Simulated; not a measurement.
# How much do the gradients of B2W depend on the method?

Cell: a Materials Project structure (computed, not necessarily an observed phase), atoms as given.

```cif
data_B2W
_symmetry_space_group_name_H-M 'P6_3/mmc'
_symmetry_Int_Tables_number 194
_cell_length_a 3.0152
_cell_length_b 3.0152
_cell_length_c 13.9567
_cell_angle_alpha 90.000
_cell_angle_beta 90.000
_cell_angle_gamma 120.000
loop_
_atom_site_label
_atom_site_type_symbol
_atom_site_symmetry_multiplicity
_atom_site_Wyckoff_symbol
_atom_site_fract_x
_atom_site_fract_y
_atom_site_fract_z
B1 B 4 f 0.3333 0.6667 0.5233
B3 B 2 b 0.0000 0.0000 0.2500
B5 B 2 d 0.6667 0.3333 0.2500
W W 4 f 0.3333 0.6667 0.1356
```

One atom of each set is listed.

First run. Level of theory: DFT, PBE, plane waves and PAW, scalar-relativistic, 420 eV cutoff, Γ-centred 13×13×3 k-points, Fermi–Dirac smearing 0.05 eV.

```json
{"site": "B1", "V_zz (10²¹ V/m²)": "-0.72", "η": "0.00"}
{"site": "B3", "V_zz (10²¹ V/m²)": "0.017", "η": "0.00"}
{"site": "B5", "V_zz (10²¹ V/m²)": "0.16", "η": "0.00"}
{"site": "W", "V_zz (10²¹ V/m²)": "-10.60", "η": "0.00"}
```

Second run. The same atoms and settings, except that the functional is r2SCAN and the cutoff is 500 eV.

(1) Given the first result, estimate the second.

Results:

(1) 

| site | V_zz | η | change of V_zz |
| --- | --- | --- | --- |
| B1 | -0.72 | 0.00 | 0.00 |
| B3 | 0.033 | 0.00 | +0.02 |
| B5 | 0.17 | 0.00 | +0.01 |
| W | -10.74 | 0.00 | -0.14 |

The largest change of V_zz is on W, from -10.60 to -10.74. In per cent, |V_zz| changes by +1 on W (all sites that start above 2).

The run finds no gap above 0.1 eV (a metal, or nearly one), so the gradients can move by 10 % or more with the k-mesh. Without spin–orbit coupling the gradients at and beside W can be off by some per cent, at some sites by more.
For the first run: At this cell the principal stresses reach 5 GPa in size with PBE, which can matter for small gradients.

Time and hardware: of two timed runs behind this (inputs of 12 atoms), the shorter took 23 s of wall time and the longer 42 s, on one thread of Arm Neoverse V1. Launch command: `dft run input.yaml --threads 1 --pin off --max-ram 2560MiB --backend cpu --events-out ev --progress --plain --runs-dir out`. The hosts were shared with other jobs. The program was a development build.
